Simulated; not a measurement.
Density of states of TeRh (P6_3/mmc, a = 4.062 Å, b = 4.062 Å, c = 5.696 Å, α = 90.00°, β = 90.00°, γ = 120.00°), in states per eV and primitive cell, averaged over bins of 0.5 eV. Level of theory: DFT PBE, scalar-relativistic, plane waves, PAW.

Plane waves to 420 eV, a k mesh through Γ of 12×12×8 on the computed 4-atom cell and Gaussian smearing (0.10 eV); no spin polarisation.

The cell is relaxed at this level. The states (both spins) are summed by tetrahedra on a 18×18×12 mesh at the self-consistent density. Energies are bin centres; the table starts no lower than −8 eV and ends at 6 eV, or lower where the solved bands end.

It is a metal at this level.

```tsv
E − E_F (eV)	total	Rh 4d	Te 5p	Rh 5s	Te 5s
-6.50	1.46	0.24	0.92	0.25	0.03
-6.00	3.33	0.67	2.23	0.33	0.07
-5.50	2.31	0.73	1.38	0.13	0.05
-5.00	3.63	1.67	1.78	0.11	0.04
-4.50	3.91	1.78	1.93	0.12	0.04
-4.00	5.41	2.81	2.41	0.07	0.04
-3.50	4.54	2.37	1.98	0.06	0.04
-3.00	2.25	1.86	0.34	0.01	0.01
-2.50	2.92	2.76	0.08	0.01	0.00
-2.00	7.54	7.01	0.25	0.12	0.03
-1.50	6.40	5.68	0.45	0.09	0.08
-1.00	4.10	3.19	0.68	0.09	0.08
-0.50	2.85	1.82	0.79	0.06	0.12
0.00	2.68	1.57	0.81	0.05	0.19
0.50	2.45	1.27	0.92	0.05	0.14
1.00	2.34	0.98	1.08	0.07	0.11
1.50	2.20	0.84	1.15	0.05	0.05
2.00	2.53	0.88	1.37	0.10	0.03
2.50	1.12	0.37	0.65	0.02	0.01
3.00	0.13	0.02	0.04	0.04	0.00
3.50	0.41	0.02	0.07	0.17	0.01
4.00	1.17	0.07	0.15	0.47	0.02
4.50	2.12	0.12	0.32	0.81	0.04
5.00	2.47	0.11	0.38	0.79	0.08
5.50	1.86	0.07	0.25	0.50	0.08
```

The columns after the total are the main Löwdin projections on the occupied valence shells of the potentials; 1 other is left out. The rest of the total lies in those, in shells that are empty in the free atom, which aren't projected, and between the atoms.

Spin-orbit coupling is left out, which matters for the bands of heavy elements.

Cost: 1 run of about 1.3 core-minutes, on Arm Neoverse V2 (shared hosts).